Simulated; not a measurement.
Ti2CN, 4 atoms in the cell. It takes space group R-3m (No. 166, trigonal). Conventional cell: a = 3.027 Å, b = 3.027 Å, c = 14.867 Å, α = 90.00°, β = 90.00°, γ = 120.00°. Around Ti (site symmetry 3m) lie 3 C at 2.14 Å and 3 N at 2.15 Å. Around N (site symmetry -3m) lie 6 Ti at 2.15 Å. Around C (site symmetry -3m) lie 6 Ti at 2.14 Å. The cell comes from a database or a generator and needn't be the stable form of this composition.

```yaml
Program: an electronic-structure code
Task: relaxation of cell and atoms
Functional: PBEsol
Potentials_or_basis: built-in PAW
Cutoff: "420 eV (not typed: the program's choice for these potentials)"
k_mesh: 10 × 10 × 10
Occupations: fermi-dirac, width 0.05 eV
Spin: no spin polarisation
Target_pressure: 2 GPa
Target_pressure_GPa: 2
```

Potentials or basis: built-in PAW.

The run is started by

```sh
$ dft run input.yaml --threads 2 --pin off --max-ram 5632MiB --backend cpu --events-out ev --progress --plain --runs-dir out
```

Hardware: 2 threads of AMD EPYC 9R45 96-Core Processor (Zen 5) (shared host).

Problem. How long does it take, and how much memory?

Solution. Wall time 8.4 s on 2 threads of AMD EPYC 9R45 96-Core Processor (Zen 5), with other jobs on the host, peak memory 0.48 GiB. Counts: scf iterations 50, plane waves 707, k points 116, bands 21, ion steps 8.
